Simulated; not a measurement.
**Energy landscape near a MgTl structure**

Computed with DFT PBEsol, scalar-relativistic, plane waves, PAW.

Plane waves to 420 eV, a k mesh through Γ of 12×12×12 on the computed 2-atom cell and Gaussian smearing (0.10 eV); no spin polarisation.

Reference cell:

```
CELL_PARAMETERS angstrom
3.63500 0.00000 0.00000
0.00000 3.63500 0.00000
0.00000 0.00000 3.63500
ATOMIC_POSITIONS crystal
Mg 0.00000 0.00000 0.00000
Tl 0.50000 0.50000 0.50000
```

Each variant moves atoms of this cell by the vectors given, if any (Å), and then applies a symmetric strain (tensor components, Cartesian axes). The reference cell isn't relaxed at this level. Energies are per atom at zero smearing, counted from the lowest variant. Pressure is positive in compression.

1. strain (xx yy zz yz xz xy, %) 1.61 1.61 1.61 0.00 0.00 0.00
2. strain (xx yy zz yz xz xy, %) -2.02 -2.02 -2.02 0.00 0.00 0.00
3. strain (xx yy zz yz xz xy, %) -3.55 -3.55 -3.55 0.00 0.00 0.00
4. strain (xx yy zz yz xz xy, %) 1.09 1.09 1.09 0.00 0.00 0.00
5. strain (xx yy zz yz xz xy, %) 4.39 4.39 4.39 0.00 0.00 0.00
6. strain (xx yy zz yz xz xy, %) 1.41 1.41 1.41 0.00 0.00 0.00

```csv
result,ΔE (meV/atom),P (GPa)
A,2.5,-1.82
B,2.8,2.29
C,44.9,-3.95
D,0.0,-1.53
E,4.3,-2.00
F,26.0,4.90
```

(1) Which variant gave which result?

Spin–orbit coupling is left out, which can shift energies with elements as heavy as these.

Results:

(1) A is 6, B is 2, C is 5, D is 4, E is 1, F is 3. The pressure falls as the cell grows: from the smallest volume to the largest the variants are 3, 2, 4, 6, 1, 5.

Run times: 6 timed runs behind this (PBEsol single point; inputs of 2 atoms) took 5.2 to 7.7 s of wall time each (median 6.9 s), on one thread (processor not recorded). Launch command: `dft run input.yaml --threads 1 --pin off --max-ram 1331MiB --backend cpu --events-out ev --progress --plain --runs-dir out`. The program was a development build.
